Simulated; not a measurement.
MoSe2 (P6_3/mmc) from a database structure, relaxed with r2SCAN+rVV10, was run in a PAW code under altered settings. All numbers are computed, without spin polarisation but where a row says otherwise.

```yaml
crystal:
  lattice:
    - [3.30535, 0.00000, 0.00000]
    - [-1.65267, 2.86251, 0.00000]
    - [0.00000, 0.00000, 13.09372]
  atoms:
    - { symbol: Mo, position: [0.66667, 0.33333, 0.25001] }
    - { symbol: Mo, position: [0.33333, 0.66667, 0.74999] }
    - { symbol: Se, position: [0.33333, 0.66667, 0.37658] }
    - { symbol: Se, position: [0.66667, 0.33333, 0.87657] }
    - { symbol: Se, position: [0.33333, 0.66667, 0.12343] }
    - { symbol: Se, position: [0.66667, 0.33333, 0.62342] }
```

The base run's other keys:
```yaml
kpoints:
  mp_grid: { grid: [6, 6, 2] }
hamiltonian:
  xc: hse06
scf:
  occupations: { method: fixed }
  n_extra_bands: 5
```

It takes 22 iterations with 2491 plane waves at 420 eV and 14 k points, and leaves a mean stress of -1.83 GPa. The gap over this mesh is 1.429 eV. It ran on 4 threads of Arm Neoverse N1, with other jobs on the host.

Outcomes, with energy and stress as changes against the base:
```csv
setting,outcome,ΔF (meV/atom),Δ mean stress (GPa),gap on the mesh (eV),iterations,wall time
"PBE hybrid, exx coeff 0.3, omega 0.1 1/Å",converged,–,-1.2,1.890,24,78 s
"PBE hybrid, exx coeff -0.2, omega 0.1 1/Å",refused,–,–,–,–,0.03 s
basis.xc_grid: 3,converged,0.0,0.0,1.429,22,75 s
```
A dash marks a value that wasn't obtained or can't be compared. Stress is positive in compression. The base took 75 s. The base's mesh is coarse for a hybrid, so its own values aren't converged.

- PBE hybrid, exx coeff 0.3, omega 0.1 1/Å. That is 30 % exact exchange, screened with ω = 0.1 1/Å, against HSE06's 25 % screened at 0.208 1/Å. The mean stress moves by -1.2 GPa and the gap on the mesh by +0.461 eV (to 1.890). Totals of different functionals aren't comparable. The program warns that on this mesh the truncation of the exchange isn't bounded, so part of the change can be an error of the mesh.
- PBE hybrid, exx coeff -0.2, omega 0.1 1/Å. The program doesn't start. Error: invalid value for `hamiltonian.xc.exx.coeff`: must be finite and in (0, 1]; got -0.2

Within 1 meV an atom, 0.1 GPa and 0.005 eV of the base stay: basis.xc_grid: 3.

Spin-orbit coupling is left out.

The stress of a hybrid is loosely converged in these runs.

The meshes of the hybrids are coarse, so their gaps aren't converged to the digits shown.
